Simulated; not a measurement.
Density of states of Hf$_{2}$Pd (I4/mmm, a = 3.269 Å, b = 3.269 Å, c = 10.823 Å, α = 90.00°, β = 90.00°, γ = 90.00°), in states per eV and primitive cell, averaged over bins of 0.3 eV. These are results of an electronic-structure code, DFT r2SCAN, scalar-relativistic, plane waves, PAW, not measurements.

Plane waves to 500 eV, a k mesh through Γ of 18×18×18 on the computed 3-atom cell and Gaussian smearing (0.10 eV); no spin polarisation.

The cell is relaxed at this level. The states (both spins) are summed by tetrahedra on a 27×27×27 mesh at the self-consistent density. Energies are bin centres; the table starts no lower than −8 eV and ends at 6 eV, or lower where the solved bands end.

It is a metal at this level.

```
E − E_F (eV) total Hf 5d Pd 4d Hf 6s Hf 5p
       -7.80   0.06   0.00   0.00   0.06   0.00
       -7.50   0.14   0.00   0.00   0.13   0.00
       -7.20   0.19   0.00   0.00   0.17   0.00
       -6.90   0.25   0.01   0.00   0.22   0.00
       -6.60   0.30   0.01   0.01   0.26   0.00
       -6.30   0.37   0.02   0.01   0.30   0.01
       -6.00   0.44   0.04   0.03   0.33   0.01
       -5.70   0.57   0.07   0.07   0.39   0.01
       -5.40   0.86   0.14   0.20   0.46   0.01
       -5.10   3.23   0.68   1.82   0.62   0.02
       -4.80   4.46   0.82   3.08   0.45   0.02
       -4.50   4.59   0.79   3.41   0.31   0.02
       -4.20   6.70   1.24   5.05   0.28   0.04
       -3.90   6.48   0.99   5.19   0.18   0.03
       -3.60   6.02   0.67   5.16   0.12   0.01
       -3.30   2.84   0.40   2.21   0.18   0.01
       -3.00   1.53   0.35   0.90   0.23   0.01
       -2.70   1.22   0.40   0.51   0.25   0.01
       -2.40   1.42   0.69   0.40   0.26   0.01
       -2.10   1.35   0.81   0.24   0.22   0.02
       -1.80   1.58   1.02   0.30   0.16   0.02
       -1.50   2.28   1.49   0.56   0.11   0.02
       -1.20   2.28   1.66   0.37   0.14   0.02
       -0.90   5.86   4.58   0.65   0.24   0.06
       -0.60   2.06   1.62   0.17   0.07   0.02
       -0.30   2.12   1.59   0.19   0.09   0.01
        0.00   1.72   1.21   0.21   0.08   0.01
        0.30   2.07   1.31   0.33   0.11   0.01
        0.60   1.08   0.59   0.08   0.11   0.00
        0.90   2.69   1.80   0.23   0.18   0.01
        1.20   2.70   2.11   0.19   0.12   0.01
        1.50   3.22   2.82   0.16   0.09   0.01
        1.80   2.59   2.31   0.11   0.05   0.00
        2.10   4.48   4.04   0.19   0.06   0.01
        2.40   3.47   3.09   0.18   0.05   0.00
        2.70   2.32   2.04   0.13   0.04   0.00
        3.00   1.98   1.68   0.12   0.05   0.00
        3.30   1.58   1.32   0.09   0.06   0.00
        3.60   1.30   1.07   0.06   0.07   0.00
```

The columns after the total are the main Löwdin projections on the occupied valence shells of the potentials; 2 others are left out. The rest of the total lies in those, in shells that are empty in the free atom, which aren't projected, and between the atoms.

Spin-orbit coupling is left out, which matters for the bands of heavy elements.

Cost: 1 run of about 8.5 core-minutes, on Arm Neoverse V1 (shared hosts).